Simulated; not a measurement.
**Computed properties of VPt3**

```xyz
4
Lattice="3.8700 0.0000 0.0000 0.0000 3.8700 0.0000 0.0000 0.0000 3.8700" Properties=species:S:1:pos:R:3 pbc="T T T"
V     0.0000    0.0000    0.0000
Pt    0.0000    1.9350    1.9350
Pt    1.9350    0.0000    1.9350
Pt    1.9350    1.9350    0.0000
```

Atoms are numbered in the order listed.

The conventional cell has a = 3.870 Å, b = 3.870 Å, c = 3.870 Å, α = 90.00°, β = 90.00°, γ = 90.00°. V (atom 1) has 12 Pt at 2.74 Å as nearest neighbours. Around Pt (atom 2) lie 4 V at 2.74 Å and 8 Pt at 2.74 Å.

The geometry is COD entry 1522417, unchecked; take it as a test cell.

The magnetic state is the one reached from the start moments; no search over orders was made, so it needn't be the ground state.

Spin–orbit coupling is left out, though it moves levels of the heavy atoms by tenths of an eV or more.

All numbers are computed: DFT, PBE, all-electron LAPW, scalar-relativistic; DFT, PBE, PAW with the program's default frozen-core files, scalar-relativistic; DFT, PBE, all-electron PAW with datasets made for the crystal, scalar-relativistic.

For LAPW: a Γ-centred 10×10×10 k mesh, Fermi–Dirac smearing of 0.05 eV, basis error target 1 meV/atom, spin-polarised from start moments V1 1.5 μB. PAW takes a cutoff of 420 eV at this cell. The crystal-made all-electron datasets (AE datasets) take a cutoff of 280 eV at this cell. The runs share mesh, smearing and spin set-up. Values come from LAPW unless marked.

```
Bader charges (from the PAW run)                                                                                       : V1 +1.32, Pt2 -0.44 e
Moment of the cell                                                                                                     : 1.25 μB
Löwdin charges (with 0.61 e of the cell spilling out of the atomic basis, so their sizes and signs hang on that basis) : V1 0.30, Pt2 0.10 e
Band gap                                                                                                               : none: bands cross the Fermi level, a metal
Contact hyperfine fields (crystal-made datasets)                                                                       : V1 -6.9, Pt2 -25.4 T, core polarisation included, positive along the moment of the spin-up electrons
Pressure at this cell                                                                                                  : 99.3 kbar
Volume per atom                                                                                                        : 14.49 Å³
```

(1) Give the computed value. Density of states at the Fermi level (0.2 eV bin).

(2) Moments in the spheres: what does the calculation give?

## Answers

(1) 4.46 states/eV per cell.

(2) V1 1.45, Pt2 -0.08 μB.

Run times: 3 timed runs behind this (inputs of 4 atoms) took 37 s to 4.4 min of wall time each, on one thread (processor not recorded). The program was a development build.
